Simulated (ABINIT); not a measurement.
# Sn2Pt (Fm-3m) in ABINIT: settings compared, part 2 of 2

ABINIT 10.8.3 (patched build).

## Step 3: Equation of state, PBEsol

The input, run.abi:

```
# Datasets: one volume each
ndtset 7
getwfk -1
scalecart1 3*0.9795861087
scalecart2 3*0.9864848297
scalecart3 3*0.9932883884
scalecart4 3*1.0000000000
scalecart5 3*1.0066227096
scalecart6 3*1.0131594038
scalecart7 3*1.0196128224

# Pseudopotentials
pp_dirpath "./"
pseudos "Pt.GGA_PBE-JTH.xml, Sn.GGA_PBE-JTH.xml"

# Structure
acell 3*1.0
rprim
     0.0000000000     6.0707451754     6.0707451754
     6.0707451754     0.0000000000     6.0707451754
     6.0707451754     6.0707451754     0.0000000000
ntypat 2
znucl 78 50
natom 3
typat 1 2 2
xred
     0.0000000000     0.0000000000     0.0000000000
     0.7500000000     0.7500000000     0.7500000000
     0.2500000000     0.2500000000     0.2500000000

# Plane-wave basis
ecut 22.0
pawecutdg 44.0
pawxcdev 0

# k points
kptopt 1
ngkpt 7 7 7
nshiftk 1
shiftk 0.0 0.0 0.0

# Exchange and correlation
ixc -116133

# Bands and occupations
nband 23
occopt 3
tsmear 0.00183747

# SCF cycle
nstep 100
tolvrs 1.0e-9

# Output
iomode 3
prtwf 1
prtden 0
prteig 0
prtebands 0
```

Potentials or basis: JTH PAW PBE v2.0.

The run is started by

```console
$ abinit run.abi > log 2>&1
```

run.abo:

```text
.Version 10.8.3 of ABINIT
 DATASET    1 : space group Fm -3 m (#225); Bravais cF (face-center cubic)
================================================================================
 Values of the parameters that define the memory need for DATASET  1.
     intxc =       0    ionmov =       0      iscf =      17    lmnmax =      18
     lnmax =       6     mgfft =      36  mpssoang =       3    mqgrid =    3001
     natom =       3  nloc_mem =       2    nspden =       1   nspinor =       1
    nsppol =       1      nsym =      48    n1xccc =       1    ntypat =       2
    occopt =       3   xclevel =       2
       mpw =        2089          nfft =       46656          nkpt =          20
 PAW method is used; the additional fine FFT grid is defined by:
   mgfftf=        54    nfftf =    157464
================================================================================
================================================================================
[... 71 lines left out ...]
 DATASET    7 : space group Fm -3 m (#225); Bravais cF (face-center cubic)
================================================================================
 Values of the parameters that define the memory need for DATASET  7.
     intxc =       0    ionmov =       0      iscf =      17    lmnmax =      18
     lnmax =       6     mgfft =      40  mpssoang =       3    mqgrid =    3001
     natom =       3  nloc_mem =       2    nspden =       1   nspinor =       1
    nsppol =       1      nsym =      48    n1xccc =       1    ntypat =       2
    occopt =       3   xclevel =       2
       mpw =        2355          nfft =       64000          nkpt =          20
 PAW method is used; the additional fine FFT grid is defined by:
   mgfftf=        54    nfftf =    157464
================================================================================
================================================================================

--------------------------------------------------------------------------------
------------- Echo of variables that govern the present computation ------------
--------------------------------------------------------------------------------
 -outvars: echo values of preprocessed input variables --------
            acell      1.0000000000E+00  1.0000000000E+00  1.0000000000E+00 Bohr
              amu      1.95080000E+02  1.18710000E+02
             ecut      2.20000000E+01 Hartree
           getwfk          -1
              ixc     -116133
           jdtset        1    2    3    4    5    6    7
         kptrlatt        7    0    0      0    7    0      0    0    7
          kptrlen1     5.88704911E+01
          kptrlen2     5.92850857E+01
          kptrlen3     5.96939613E+01
          kptrlen4     6.00973111E+01
          kptrlen5     6.04953182E+01
          kptrlen6     6.08881559E+01
          kptrlen7     6.12759890E+01
            natom           3
            nband          23
           ndtset           7
            ngfft1         36      36      36
            ngfft2         36      36      36
            ngfft3         40      40      40
            ngfft4         40      40      40
            ngfft5         40      40      40
            ngfft6         40      40      40
            ngfft7         40      40      40
          ngfftdg          54      54      54
             nkpt          20
            nstep         100
             nsym          48
           ntypat           2
           occopt           3
        pawecutdg      4.40000000E+01 Hartree
         pawxcdev           0
           prtden           0
        prtebands           0
           prteig           0
            rprim1     0.0000000000E+00  5.9468176433E+00  5.9468176433E+00
[... 76 lines left out ...]
 chkinp: Checking input parameters for consistency, jdtset=   2.
[... 36 lines left out ...]
 getcut: wavevector=  0.0000  0.0000  0.0000  ngfft=  54  54  54
         ecut(hartree)=     44.000   => boxcut(ratio)=   2.15106

--- Pseudopotential description ------------------------------------------------
- pspini: atom type   1  psp file is ./Pt.GGA_PBE-JTH.xml
 Pseudopotential format is: paw10
 basis_size (lnmax)=  6 (lmn_size= 18), orbitals=   0   0   1   1   2   2
 Spheres core radius: rc_sph= 2.51621648
 Shapefunction is SIN type: shapef(r)=[sin(pi*r/rshp)/(pi*r/rshp)]**2
 Radius for shape functions =  2.25451594
 Compensation charge density is not taken into account in XC energy/potential

- pspini: atom type   2  psp file is ./Sn.GGA_PBE-JTH.xml
 Pseudopotential format is: paw10
 basis_size (lnmax)=  6 (lmn_size= 18), orbitals=   0   0   1   1   2   2
 Spheres core radius: rc_sph= 2.51086398
 Shapefunction is BESSEL type: shapef(r,l)=aa(1,l)*jl(q(1,l)*r)+aa(2,l)*jl(q(2,l)*r)
 Radius for shape functions =  1.40702157
 Compensation charge density is not taken into account in XC energy/potential

   3.16674194E+03                                ecore*ucvol(ha*bohr**3)
--------------------------------------------------------------------------------

================================================================================

--- !BeginCycle
iteration_state: {dtset: 1, }
solver: {iscf: 17, nstep: 100, nline: 4, wfoptalg: 10, }
tolerances: {tolvrs: 1.00E-09, }
...
[... 375 lines left out ...]
 getcut: wavevector=  0.0000  0.0000  0.0000  ngfft=  40  40  40
         ecut(hartree)=     22.000   => boxcut(ratio)=   2.22152

 getcut : COMMENT -
  Note that boxcut > 2.2 ; recall that boxcut=Gcut(box)/Gcut(sphere) = 2
  is sufficient for exact treatment of convolution.
  Such a large boxcut is a waste : you could raise ecut
  e.g. ecut=   27.143448 Hartrees makes boxcut=2

 Fine grid specifications (used for densities):

 getcut: wavevector=  0.0000  0.0000  0.0000  ngfft=  54  54  54
         ecut(hartree)=     44.000   => boxcut(ratio)=   2.12138
--------------------------------------------------------------------------------
[... 186 lines left out ...]
 getcut: wavevector=  0.0000  0.0000  0.0000  ngfft=  40  40  40
         ecut(hartree)=     22.000   => boxcut(ratio)=   2.20661

 getcut : COMMENT -
  Note that boxcut > 2.2 ; recall that boxcut=Gcut(box)/Gcut(sphere) = 2
  is sufficient for exact treatment of convolution.
  Such a large boxcut is a waste : you could raise ecut
  e.g. ecut=   26.780319 Hartrees makes boxcut=2

 Fine grid specifications (used for densities):

 getcut: wavevector=  0.0000  0.0000  0.0000  ngfft=  54  54  54
         ecut(hartree)=     44.000   => boxcut(ratio)=   2.10714
--------------------------------------------------------------------------------
[... 740 lines left out ...]
-Cartesian components of stress tensor (GPa)         [Pressure= -4.3547E+00 GPa]
- sigma(1 1)=  4.35473015E+00  sigma(3 2)=  0.00000000E+00
- sigma(2 2)=  4.35473015E+00  sigma(3 1)=  0.00000000E+00
- sigma(3 3)=  4.35473015E+00  sigma(2 1)=  0.00000000E+00

== END DATASET(S) ==============================================================
================================================================================

 -outvars: echo values of variables after computation  --------
            acell      1.0000000000E+00  1.0000000000E+00  1.0000000000E+00 Bohr
           etotal1    -1.6654317095E+02
           etotal2    -1.6654578592E+02
           etotal3    -1.6654749403E+02
           etotal4    -1.6654839053E+02
           etotal5    -1.6654856091E+02
           etotal6    -1.6654808280E+02
           etotal7    -1.6654703314E+02
            fcart1     1.4149612157E-30  2.3582686929E-30 -5.1881911244E-30
                      -8.4897672945E-30  6.6031523402E-30 -3.7732299087E-30
                       7.0748060787E-30 -8.9614210331E-30  8.9614210331E-30
            fcart2    -1.2294328011E-30  8.1962186737E-31 -4.0981093369E-31
                       8.7816628647E-31 -1.8148769920E-30  2.7515876976E-30
                       3.5126651459E-31  9.9525512467E-31 -2.3417767639E-30
            fcart3     2.1803781502E-32  3.6339635836E-32 -2.1803781502E-32
                      -1.5262647051E-31  3.6339635836E-32  1.5262647051E-31
                       1.3082268901E-31 -7.2679271673E-32 -1.3082268901E-31
            fcart4    -2.3101272522E-31  1.1550636261E-31  2.3101272522E-31
[... 52 lines left out ...]
           xangst3     0.0000000000E+00  0.0000000000E+00  0.0000000000E+00
                       4.7864084184E+00  4.7864084184E+00  4.7864084184E+00
                       1.5954694728E+00  1.5954694728E+00  1.5954694728E+00
           xangst4     0.0000000000E+00  0.0000000000E+00  0.0000000000E+00
                       4.8187499968E+00  4.8187499968E+00  4.8187499968E+00
                       1.6062499989E+00  1.6062499989E+00  1.6062499989E+00
           xangst5     0.0000000000E+00  0.0000000000E+00  0.0000000000E+00
                       4.8506631786E+00  4.8506631786E+00  4.8506631786E+00
                       1.6168877262E+00  1.6168877262E+00  1.6168877262E+00
           xangst6     0.0000000000E+00  0.0000000000E+00  0.0000000000E+00
                       4.8821618738E+00  4.8821618738E+00  4.8821618738E+00
                       1.6273872913E+00  1.6273872913E+00  1.6273872913E+00
           xangst7     0.0000000000E+00  0.0000000000E+00  0.0000000000E+00
                       4.9132592846E+00  4.9132592846E+00  4.9132592846E+00
                       1.6377530949E+00  1.6377530949E+00  1.6377530949E+00
             xred      0.0000000000E+00  0.0000000000E+00  0.0000000000E+00
                       7.5000000000E-01  7.5000000000E-01  7.5000000000E-01
                       2.5000000000E-01  2.5000000000E-01  2.5000000000E-01
 Calculation completed.
```

Results:

```yaml
Equilibrium_volume: 22.43 Å³/atom
Bulk_modulus: 111 GPa
Pressure_derivative_of_the_bulk_modulus: 4.8
```

Energy against volume, from the lowest point:
| volume (Å³/atom) | energy (meV/atom) |
| --- | --- |
| 20.776 | 48.89 |
| 21.218 | 25.17 |
| 21.660 | 9.68 |
| 22.102 | 1.55 |
| 22.544 | 0.00 |
| 22.986 | 4.34 |
| 23.428 | 13.86 |

Caveat: pressures at fixed basis lie under the slope of the energies; the PAW data sets were made with another functional, which shifts forces and pressure a little. Zero-point motion and thermal expansion aren't in these numbers.
